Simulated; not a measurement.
The system is TaS2.

```
Ta S
1.0
     3.35000    0.00000    0.00000
    -1.67500    2.90119    0.00000
     0.00000    0.00000    5.86000
Ta S
1 2
Cartesian
  0.0000 0.0000 0.0000
  1.6750 0.9671 4.3950
  0.0000 1.9341 1.4650
```

```yaml
Program: an electronic-structure code
Task: relaxation of cell and atoms
Functional: BLYP
Potentials_or_basis: built-in PAW
Cutoff: "420 eV (not typed: the program's choice for these potentials)"
k_mesh: 9 × 9 × 5
Occupations: fermi-dirac, width 0.05 eV
Spin: no spin polarisation
```

At the start: volume 18.98 Å³/atom.

Problem. How do energy, volume and symmetry change on relaxing?

Solution. It ends after 24 steps and the volume is 30.97 Å³/atom (+63.1 %); space group P-3m1 (No. 164, to 0.05 Å).

The path:
```
step  energy change (eV)  largest force (eV/Å)  volume (Å³)
   1              0.0000                1.4772        56.95
   2             -0.2902                0.3412        65.03
   3             -0.3231                0.1900        67.95
   4             -0.3367                0.0836        68.78
   5             -0.3410                0.0370        70.28
   6             -0.3432                0.0009        72.25
   7             -0.3433                0.0004        72.56
   8             -0.3433                0.0003        72.70
   9             -0.3529                0.0020        72.70
  10             -0.3568                0.0184        75.10
  11             -0.3598                0.0163        77.96
  12             -0.3605                0.0044        79.13
  13             -0.3604                0.1275        82.03
  14             -0.3615                0.0092        82.73
  15             -0.3616                0.0063        83.18
  16             -0.3615                0.0025        83.57
  17             -0.3654                0.0016        83.57
  18             -0.3668                0.0327        86.47
  19             -0.3675                0.0478        89.44
  20             -0.3677                0.0005        90.01
  21             -0.3675                0.0298        93.06
  22             -0.3677                0.0019        92.59
  23             -0.3676                0.0000        92.91
  24             -0.3696                0.0005        92.91
```

Final structure:
```
Ta S
1.0
     3.47001    0.00000    0.00000
    -1.73501    3.00512    0.00000
     0.00000    0.00000    8.91023
Ta S
1 2
Direct
  0.00000 0.00000 0.00000
  0.66667 0.33333 0.82978
  0.33333 0.66667 0.17022
```

Caveat: the volume moved by over 15 %; the plane-wave basis is chosen anew once the cell has moved, so the energies of steps on either side of that aren't comparable; this functional lacks dispersion, which binds the layers, so the pressure and a relaxed spacing across them are unreliable, and here the layers came unbound; the volume moved by +63 % from the deposited cell, more than functionals usually miss; the PAW data sets come from PBE, with cores solved anew for the run's functional, which leaves a small shift of forces and pressure.

Timing: the BLYP cell relaxation behind this (3 atoms in its input) needed 69 s on 2 threads of Intel Xeon at 2.7 GHz, with a peak memory of 0.45 GiB. Command: `dft run input.yaml --threads 2 --pin off --max-ram 5632MiB --backend cpu --events-out ev --progress --plain --runs-dir out`. The host was shared, and the program was a development build.
